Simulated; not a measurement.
How much do the gradients of Ti2O3 depend on the method?

Cell: an entry of the Crystallography Open Database (COD), its atoms then relaxed with PBE in this cell.

Space group R-3c:H (No. 167); a = 5.1490, c = 13.6420 Å, γ = 120.00°.

| site | Wyckoff | site symmetry | x | y | z |
| --- | --- | --- | --- | --- | --- |
| Ti | 12c | 3. | 0.0000 | 0.0000 | 0.3461 |
| O | 18e | .2 | 0.6462 | 0.6667 | 0.9167 |

One atom of each set is listed; the run and its k-mesh use a cell of 10 atoms with edges of 5.43, 5.43, 5.43 Å.

First run. Level of theory: DFT, PBE, plane waves and PAW, scalar-relativistic, collinear spin, 420 eV cutoff, Γ-centred 9×9×9 k-points, Fermi–Dirac smearing 0.05 eV. Start moments as typed (μB): 1 on each Ti, none on the rest.

```csv
site,V_zz (10²¹ V/m²),η
Ti,-1.87,0.00
O,-2.76,0.05
```

Second run. The same atoms and settings, except that the functional is r2SCAN and the cutoff is 500 eV.

**Question.** What does the second run give?

**Answer.** 

```json
{"site": "Ti", "V_zz": "-2.30", "η": "0.00", "change of V_zz": "-0.43"}
{"site": "O", "V_zz": "-2.73", "η": "0.00", "change of V_zz": "+0.03"}
```

The largest change of V_zz is on Ti, from -1.87 to -2.30. In per cent, |V_zz| changes by -1 on O (all sites that start above 2).

The run finds no gap above 0.1 eV (a metal, or nearly one), so the gradients can move by 10 % or more with the k-mesh. Semilocal functionals can leave a metal where correlation in the d or f shell opens a gap in the real compound, and that would change the values at and beside Ti. The start moments die out, and the run ends without spin.
For the first run: At this cell the principal stresses reach 5 GPa in size with PBE, which can matter for small gradients.
For the second run: The largest force is 0.3 eV/Å, so the atoms aren't at the calculated equilibrium and relaxing them would move these values. The program didn't check the stability of this electronic state in full, so a lower one may lie near.

Of two timed runs behind this (inputs of 10 atoms), the shorter took 59 s of wall time and the longer 67 s, on 4 threads of Intel Xeon Platinum 8259CL (Skylake/Cascade Lake). Launch command: `dft run input.yaml --threads 4 --pin off --max-ram 8192MiB --backend cpu --events-out ev --progress --plain --runs-dir out`. The hosts were shared, and the program was a development build.
